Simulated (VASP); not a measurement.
# CdO (Monteponite) (Fm-3m) in VASP: notebook

Aim: see how the results for CdO (Monteponite) move with the level of theory and the settings. Levels: PBEsol, HSE06. Tasks: single point.

All numbers are computed with VASP 6.6.1; they aren't measurements. Logs are shortened: lines on timing, memory, paths and dates and some standing lists are left out, and cuts for length are marked.

## 1. The crystal as given

The structure is cubic, space group Fm-3m (No. 225). The conventional cell has a = 4.699 Å, b = 4.699 Å, c = 4.699 Å, α = 90.00°, β = 90.00°, γ = 90.00°. Cd (site symmetry m-3m) has 6 O at 2.35 Å as nearest neighbours. O (site symmetry m-3m) is surrounded by 6 Cd at 2.35 Å.

## 2. Single point, PBEsol

INCAR reads:

```
SYSTEM = CdO
ALGO     = Normal         ! electronic algorithm
EDIFF    = 1E-6           ! SCF threshold, eV
ENCUT    = 250            ! plane-wave cutoff, eV
GGA      = PS             ! functional
ISIF     = 2              ! what is computed and relaxed
ISMEAR   = -1             ! smearing method
KPAR     = 4            
LASPH    = .TRUE.         ! aspherical terms in the spheres
LCHARG   = .FALSE.        ! write CHGCAR
LREAL    = .FALSE.        ! projectors in reciprocal space
LWAVE    = .FALSE.        ! write WAVECAR
NBANDS   = 16             ! bands
NELM     = 60             ! most SCF steps
PREC     = Accurate       ! precision mode
SIGMA    = 0.05           ! smearing width, eV
```

KPOINTS reads:

```
k-points
0
G
  11 11 11
  0 0 0
```

POSCAR reads:

```
CdO
1.0
    0.0000000000      2.3495000000      2.3495000000
    2.3495000000      0.0000000000      2.3495000000
    2.3495000000      2.3495000000      0.0000000000
Cd O
1 1
Direct
    0.0000000000      0.0000000000      0.0000000000
    0.5000000000      0.5000000000      0.5000000000
```

Potentials or basis: VASP PAW PBE potentials, release 64 (Cd, O).

Command:

```
$ cat potpaw_PBE.64/Cd/POTCAR potpaw_PBE.64/O/POTCAR > POTCAR
$ mpirun -np 4 vasp_std > vasp.out
```

OUTCAR:

```text
SYSTEM = CdO
   EDIFF = 1E-6
   ENCUT = 250
   GGA = PS
   ISIF = 2
   ISMEAR = -1
   LASPH = .TRUE.
   LREAL = .FALSE.
   NELM = 60
   PREC = Accurate

 ion  position               nearest neighbor table
   1  0.000  0.000  0.000-   2 2.35   2 2.35   2 2.35   2 2.35   2 2.35   2 2.35
   2  0.500  0.500  0.500-   1 2.35   1 2.35   1 2.35   1 2.35   1 2.35   1 2.35

  LATTYP: Found a face centered cubic cell.
 ALAT       =     4.6990000000

  Lattice vectors:

 A1 = (   0.0000000000,   2.3495000000,   2.3495000000)
 A2 = (   2.3495000000,   0.0000000000,   2.3495000000)
 A3 = (   2.3495000000,   2.3495000000,   0.0000000000)

Analysis of symmetry for initial positions (statically):
=====================================================================
 Subroutine PRICEL returns:
 Original cell was already a primitive cell.

 Routine SETGRP: Setting up the symmetry group for a
 face centered cubic supercell.

 Subroutine GETGRP returns: Found 48 space group operations
 (whereof 48 operations were pure point group operations)
 out of a pool of 48 trial point group operations.

The static configuration has the point symmetry O_h .

Analysis of symmetry for dynamics (positions and initial velocities):
=====================================================================
 Subroutine PRICEL returns:
 Original cell was already a primitive cell.

 Routine SETGRP: Setting up the symmetry group for a
 face centered cubic supercell.

 Subroutine GETGRP returns: Found 48 space group operations
 (whereof 48 operations were pure point group operations)
 out of a pool of 48 trial point group operations.

The dynamic configuration has the point symmetry O_h .

 Subroutine INISYM returns: Found 48 space group operations
 (whereof 48 operations are pure point group operations),
 and found     1 'primitive' translations

----------------------------------------------------------------------------------------

                                     Primitive cell

  volume of cell :      25.9392

  direct lattice vectors                    reciprocal lattice vectors
     0.000000000  2.349500000  2.349500000    -0.212811236  0.212811236  0.212811236
     2.349500000  0.000000000  2.349500000     0.212811236 -0.212811236  0.212811236
     2.349500000  2.349500000  0.000000000     0.212811236  0.212811236 -0.212811236

  length of vectors
     3.322694765  3.322694765  3.322694765     0.368599874  0.368599874  0.368599874

  position of ions in fractional coordinates (direct lattice)
     0.000000000  0.000000000  0.000000000
     0.500000000  0.500000000  0.500000000

  ion indices of the primitive-cell ions
   primitive index   ion index
                 1           1
                 2           2

----------------------------------------------------------------------------------------

 KPOINTS: k-points

Automatic generation of k-mesh.
 Grid dimensions read from file:
 generate k-points for:   11   11   11

 Generating k-lattice:

  Cartesian coordinates                     Fractional coordinates (reciprocal lattice)
    -0.019346476  0.019346476  0.019346476     0.090909091  0.000000000  0.000000000
     0.019346476 -0.019346476  0.019346476     0.000000000  0.090909091  0.000000000
     0.019346476  0.019346476 -0.019346476     0.000000000  0.000000000  0.090909091

  Length of vectors
     0.033509079  0.033509079  0.033509079

  Shift w.r.t. Gamma in fractional coordinates (k-lattice)
     0.000000000  0.000000000  0.000000000

 Subroutine IBZKPT returns following result:
 ===========================================

 Found     56 irreducible k-points:

 Following reciprocal coordinates:
            Coordinates               Weight
  0.000000  0.000000  0.000000      1.000000
  0.090909  0.000000  0.000000      8.000000
  0.181818  0.000000  0.000000      8.000000
  0.272727  0.000000  0.000000      8.000000
  0.363636  0.000000  0.000000      8.000000
  0.454545  0.000000  0.000000      8.000000
[... 16 lines left out ...]
 -0.272727  0.181818  0.000000     24.000000
 -0.181818  0.181818  0.000000     12.000000
 [... further k-points ...]
   k-points           NKPTS =     56   k-points in BZ     NKDIM =     56   number of bands    NBANDS=     16
   number of dos      NEDOS =    301   number of ions     NIONS =      2
   total plane-waves  NPLWV =   5832
   dimension x,y,z NGX =    18 NGY =   18 NGZ =   18
   dimension x,y,z NGXF=    36 NGYF=   36 NGZF=   36
   ions per type =               1   1
   NGX,Y,Z   is equivalent  to a cutoff of   9.01,  9.01,  9.01 a.u.
   NGXF,Y,Z  is equivalent  to a cutoff of  18.01, 18.01, 18.01 a.u.
 SYSTEM =  CdO
   PREC   = accura    normal or accurate (medium, high low for compatibility)
   ISTART =      0    job   : 0-new  1-cont  2-samecut
   ICHARG =      2    charge: 1-file 2-atom 10-const
   ISPIN  =      1    spin polarized calculation?
   LNONCOLLINEAR =      F non collinear calculations
   LSORBIT =      F    spin-orbit coupling
   LASPH  =      T    aspherical Exc in radial PAW
   ENCUT  =  250.0 eV  18.37 Ry    4.29 a.u.   4.28  4.28  4.28*2*pi/ulx,y,z
   NELM   =     60;   NELMIN=  2; NELMDL= -5     # of ELM steps
   EDIFF  = 0.1E-05   stopping-criterion for ELM
   LREAL  =      F    real-space projection
   EDIFFG = 0.1E-04   stopping-criterion for IOM
   NSW    =      0    number of steps for IOM
   IBRION =     -1    ionic relax: 0-MD 1-quasi-New 2-CG
   NFREE  =      0    steps in history (QN), initial steepest desc. (CG)
   ISIF   =      2    stress and relaxation
   ISYM   =      2    0-nonsym 1-usesym 2-fastsym
   POTIM  = 0.5000    time-step for ionic-motion
   TEBEG  =    0.0;   TEEND  =   0.0 temperature during run
   PSTRESS=    0.0 pullay stress
   NELECT =      18.0000    total number of electrons
   NUPDOWN=      -1.0000    fix difference up-down
   EMIN   =  10.00;   EMAX   =-10.00  energy-range for DOS
   EFERMI =   0.00;   METHOD = LEGACY
   ISMEAR =    -1;   SIGMA  =   0.05  broadening in eV -4-tet -1-fermi 0-gaus
   EFERMI_NEDOS =   21; number of points for ismear=-14 and -15
   IALGO  =     38    algorithm
   IMIX   =      4    mixing-type and parameters
     AMIX     =   0.40;   BMIX     =  1.00
     AMIX_MAG =   1.60;   BMIX_MAG =  1.00
  volume/ion in A,a.u.               =      12.97        87.52
  Fermi-wavevector in a.u.,A,eV,Ry     =   1.449373  2.738918 28.581522  2.100683
  Thomas-Fermi vector in A             =   2.567107
   LORBIT       =      0    0 simple, 1 ext, 2 COOP (PROOUT), +10 PAW based schemes
   GGA     = PS    functional components
   LHFCALC =     F    Hartree Fock is set to
   AEXX    =    0.0000 exact exchange contribution
   IVDW    =     0    specifies the selected vdW correction
   LEPSILON=     F    determine dielectric tensor
   LRPA    =     F    only Hartree local field effects (RPA)
 non-spin polarized calculation
  energy-cutoff  :      250.00
  volume of cell :       25.94
 maximum number of plane-waves:       259
 NGX is ok and might be reduce to    18
   NGX =  9   NGY =  9   NGZ =  9

 number of electron      18.0000038 magnetization

 Free energy of the ion-electron system (eV)
  ---------------------------------------------------
  ext. energy  EPLUGINS =         0.00000000
  ---------------------------------------------------
  free energy    TOTEN  =        -8.82270409 eV

  energy without entropy =       -8.82207951  energy(sigma->0) =       -8.82239180

 E-fermi :   1.9759     XC(G=0): -11.9587

 val. band max:        1.7826613113   @ k =  -0.3636   0.0909   0.0000
 cond. band min:       2.1345420975   @ k =   0.0909   0.0000   0.0000
 fundamental gap:      0.3518807862
 Fermi energy:         1.9759144117

 k-point     1 :       0.0000    0.0000    0.0000
  band No.  band energies     occupation
      1     -15.9212      2.00000
      2      -4.8036      2.00000
      3      -4.8036      2.00000
      4      -4.8036      2.00000
      5      -4.4942      2.00000
      6      -4.4942      2.00000
[... 8 lines left out ...]
     15      20.0030      0.00000
     16      20.0030      0.00000

 k-point     2 :       0.0909    0.0000    0.0000
  band No.  band energies     occupation
      1     -15.8514      2.00000
      2      -4.8333      2.00000
      3      -4.7852      2.00000
      4      -4.7852      2.00000
      5      -4.5513      2.00000
      6      -4.5513      2.00000
[... 8 lines left out ...]
     15      20.2298      0.00000
     16      20.2298      0.00000

 k-point     3 :       0.1818    0.0000    0.0000
  band No.  band energies     occupation
      1     -15.6714      2.00000
      2      -4.9635      2.00000
      3      -4.8572      2.00000
      4      -4.8572      2.00000
      5      -4.5599      2.00000
      6      -4.5599      2.00000
[... 8 lines left out ...]
     15      20.7867      0.00000
     16      20.7867      0.00000

 k-point     4 :       0.2727    0.0000    0.0000
  band No.  band energies     occupation
      1     -15.4648      2.00000
      2      -5.2235      2.00000
      3      -5.0783      2.00000
      4      -5.0783      2.00000
      5      -4.4482      2.00000
      6      -4.4482      2.00000
[... 8 lines left out ...]
     15      21.6330      0.00000
     16      21.6330      0.00000
[... 324 lines left out ...]
 k-point    22 :      -0.3636    0.1818    0.0000
  band No.  band energies     occupation
      1     -15.1765      2.00000
      2      -5.5524      2.00000
      3      -5.2816      2.00000
      4      -5.1139      2.00000
      5      -4.3213      2.00000
      6      -4.2165      2.00000
[... 8 lines left out ...]
     15      21.9003      0.00000
     16      22.3601      0.00000

 k-point    23 :      -0.2727    0.1818    0.0000
  band No.  band energies     occupation
      1     -15.2661      2.00000
      2      -5.4236      2.00000
      3      -5.2304      2.00000
      4      -5.0403      2.00000
      5      -4.4484      2.00000
      6      -4.2012      2.00000
[... 8 lines left out ...]
     15      21.7492      0.00000
     16      22.2589      0.00000

 k-point    24 :      -0.1818    0.1818    0.0000
  band No.  band energies     occupation
      1     -15.4172      2.00000
      2      -5.2191      2.00000
      3      -5.1208      2.00000
      4      -4.9935      2.00000
      5      -4.5657      2.00000
      6      -4.2720      2.00000
[... 8 lines left out ...]
     15      20.8481      0.00000
     16      22.7947      0.00000

 [... further k-points ...]
[... 5 lines left out ...]
  --------------------------------------------------------------------------------------
  -------------------------------------------------------------------------------------
  Total      -11.5031981    -11.5031981    -11.5031981     -0.0000000     -0.0000000      0.0000000
  in kB     -710.5143267   -710.5143267   -710.5143267     -0.0000000     -0.0000000      0.0000000
  external PRESSURE =    -710.5143267 kB  Pullay stress =       0.0000000 kB

 VOLUME and BASIS-vectors are now :
 -----------------------------------------------------------------------------
  energy-cutoff  :      250.00
  volume of cell :       25.94
      direct lattice vectors                 reciprocal lattice vectors
     0.000000000  2.349500000  2.349500000    -0.212811236  0.212811236  0.212811236
     2.349500000  0.000000000  2.349500000     0.212811236 -0.212811236  0.212811236
     2.349500000  2.349500000  0.000000000     0.212811236  0.212811236 -0.212811236

 POSITION                                       TOTAL-FORCE (eV/Angst)
 -----------------------------------------------------------------------------------
      0.00000      0.00000      0.00000         0.000000      0.000000      0.000000
      2.34950      2.34950      2.34950        -0.000000     -0.000000     -0.000000
 -----------------------------------------------------------------------------------
    total drift:                               -0.000000      0.000000      0.000000

  FREE ENERGIE OF THE ION-ELECTRON SYSTEM (eV)
  ---------------------------------------------------
  free  energy   TOTEN  =        -8.8227040905 eV

  energy  without entropy=       -8.8220795137  energy(sigma->0) =       -8.82239180
```

It took 3.3 s on 4 MPI ranks of Intel Xeon Platinum 8488C (Sapphire Rapids), shared host; peak memory 0.11 GiB.

The run converged, but a check on its numbers failed (symmetry, net force, bounds or a known fault of this set-up), so they aren't taken as properties of the crystal.

Caveat: the cutoff lies under the usual one of these potentials, so the numbers hold a large basis-set error; the pressure on the cell as given is tens of GPa; the PAW data sets were made with another functional, which shifts forces and pressure a little; this crystal is a semiconductor, whose small gap the functional closes, so the metal is an error of the method.

## 3. Single point, PBEsol, spin-orbit coupling, no magnetisation

INCAR reads:

```
SYSTEM = CdO
ALGO     = Normal         ! electronic algorithm
EDIFF    = 1E-6           ! SCF threshold, eV
ENCUT    = 520            ! plane-wave cutoff, eV
GGA      = PS             ! functional
GGA_COMPAT= .FALSE.      
ISIF     = 2              ! what is computed and relaxed
ISMEAR   = -1             ! smearing method
KPAR     = 4            
LASPH    = .TRUE.         ! aspherical terms in the spheres
LCHARG   = .FALSE.        ! write CHGCAR
LNONCOLLINEAR= .TRUE.         ! non-collinear magnetism
LORBIT   = 11             ! projections on sites
LREAL    = .FALSE.        ! projectors in reciprocal space
LSORBIT  = .TRUE.         ! spin-orbit coupling
LWAVE    = .FALSE.        ! write WAVECAR
MAGMOM   = 0 0 0 0 0 0    ! initial moments
NBANDS   = 30             ! bands
NELM     = 60             ! most SCF steps
PREC     = Accurate       ! precision mode
SIGMA    = 0.05           ! smearing width, eV
```

KPOINTS is that of step 2.

POSCAR is that of step 2.

Potentials or basis: VASP PAW PBE potentials, release 64 (Cd, O).

Command:

```
$ cat potpaw_PBE.64/Cd/POTCAR potpaw_PBE.64/O/POTCAR > POTCAR
$ mpirun -np 4 vasp_ncl > vasp.out
```

It took 39 s on 4 MPI ranks of Intel Xeon Platinum 8488C (Sapphire Rapids), shared host; peak memory 0.28 GiB.

It converged, with:

* Free energy: -8.5294 eV
* Pressure: 0.7 GPa
* Valence electrons inside the program's atomic spheres: Cd 10.25; O 4.91

Caveat: the PAW data sets were made with another functional, which shifts forces and pressure a little.

## 4. Single point, HSE06

POSCAR is that of step 3.

INCAR.step1 reads:

```
SYSTEM = CdO
ALGO     = Normal         ! electronic algorithm
EDIFF    = 1E-5           ! SCF threshold, eV
ENCUT    = 520            ! plane-wave cutoff, eV
GGA      = PE             ! functional
ISIF     = 2              ! what is computed and relaxed
ISMEAR   = -1             ! smearing method
KPAR     = 4            
LASPH    = .TRUE.         ! aspherical terms in the spheres
LCHARG   = .FALSE.        ! write CHGCAR
LREAL    = .FALSE.        ! projectors in reciprocal space
LWAVE    = .TRUE.         ! write WAVECAR
NBANDS   = 16             ! bands
NELM     = 60             ! most SCF steps
PREC     = Accurate       ! precision mode
SIGMA    = 0.05           ! smearing width, eV
```

INCAR.step2 reads:

```
SYSTEM = CdO
ALGO     = Normal         ! electronic algorithm
EDIFF    = 1E-6           ! SCF threshold, eV
ENCUT    = 520            ! plane-wave cutoff, eV
GGA      = PE             ! functional
HFSCREEN = 0.2            ! screening, 1/A
ISIF     = 2              ! what is computed and relaxed
ISMEAR   = -1             ! smearing method
ISTART   = 1            
KPAR     = 4            
LASPH    = .TRUE.         ! aspherical terms in the spheres
LCHARG   = .FALSE.        ! write CHGCAR
LHFCALC  = .TRUE.         ! exact exchange
LREAL    = .FALSE.        ! projectors in reciprocal space
LWAVE    = .FALSE.        ! write WAVECAR
NBANDS   = 16             ! bands
NELM     = 60             ! most SCF steps
PREC     = Accurate       ! precision mode
PRECFOCK = Fast         
SIGMA    = 0.05           ! smearing width, eV
```

KPOINTS reads:

```
k-points
0
G
  6 6 6
  0 0 0
```

Command:

```
$ cat potpaw_PBE.64/Cd/POTCAR potpaw_PBE.64/O/POTCAR > POTCAR
$ cp INCAR.step1 INCAR
$ mpirun -np 4 vasp_std > vasp.out
$ cp INCAR.step2 INCAR
$ mpirun -np 4 vasp_std > vasp.out
```

Run time: 2 min. Hardware: 4 MPI ranks of Intel Xeon Platinum 8488C (Sapphire Rapids), shared host; peak memory 0.24 GiB.

Results (log left out):

```yaml
Free_energy: -10.0169 eV
Pressure: 2.2 GPa
Band_gap_on_the_k_mesh: 0.90 eV, indirect (least direct gap 2.25 eV)
```

Levels at points of the mesh, in eV from the valence-band top:
| k point | band 7 | band 8 | band 9 | band 10 | band 11 | band 12 |
| --- | --- | --- | --- | --- | --- | --- |
| (0.00, 0.00, 0.00) | -1.35 | -1.35 | -1.35 | 0.90 | 16.59 | 18.80 |
| (0.50, 0.00, 0.00) | -4.12 | 0.00 | 0.00 | 5.91 | 9.37 | 13.79 |
| (0.50, 0.50, 0.00) | -4.59 | -2.44 | -2.44 | 5.64 | 10.48 | 12.72 |

Caveat: the PAW data sets were made with another functional, which shifts forces and pressure a little.
